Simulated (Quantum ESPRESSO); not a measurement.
## CaF2 (Fluorite) in Quantum ESPRESSO: the effect of target pressure

The system is CaF2 (Fluorite).

```
Ca F
1.0
     0.00000    2.73100    2.73100
     2.73100    0.00000    2.73100
     2.73100    2.73100    0.00000
Ca F
1 2
Direct
  0.00000 0.00000 0.00000
  0.75000 0.75000 0.75000
  0.25000 0.25000 0.25000
```

Alike in all runs:

* Program: Quantum ESPRESSO 7.5
* Task: relaxation of cell and atoms
* Functional: PBEsol
* Potentials or basis: SSSP 1.3 efficiency PBE
* Cutoff: 857 eV
* Density cutoff: 6884 eV
* k mesh: 8 × 8 × 8
* Occupations: fermi-dirac, width 0.05 eV
* Spin: no spin polarisation

Each run relaxes the cell or the atoms first.

**Question.** One run gave: relaxed volume 13.30 Å³/atom; gap on the mesh 7.18 eV. Which target pressure did it use?
A. 0 GPa
B. 2 GPa
C. 30 GPa
D. 20 GPa
E. 10 GPa

**Answer.** A.

```csv
target pressure,relaxed volume (Å³/atom),gap on the mesh (eV)
0 GPa,13.30,7.18
2 GPa,13.01,7.31
5 GPa,12.63,7.49
10 GPa,12.11,7.74
20 GPa,11.32,8.17
30 GPa,10.74,8.52
```

Caveats: the potentials were made for another functional, which shifts forces and pressure; the volume moved by over 15 % at a fixed basis, so the end points are rough (some runs).

A k mesh can miss the band edges.

Time and hardware: 6 timed runs behind this (PBEsol cell relaxation; inputs of 3 atoms) needed 1.9 to 2.5 min of wall time each (median 2.2 min), on one thread of Arm Neoverse V1. Launch command: `OMP_NUM_THREADS=1 pw.x -in pw.in > pw.out`. The hosts were shared with other jobs, which can slow a run.
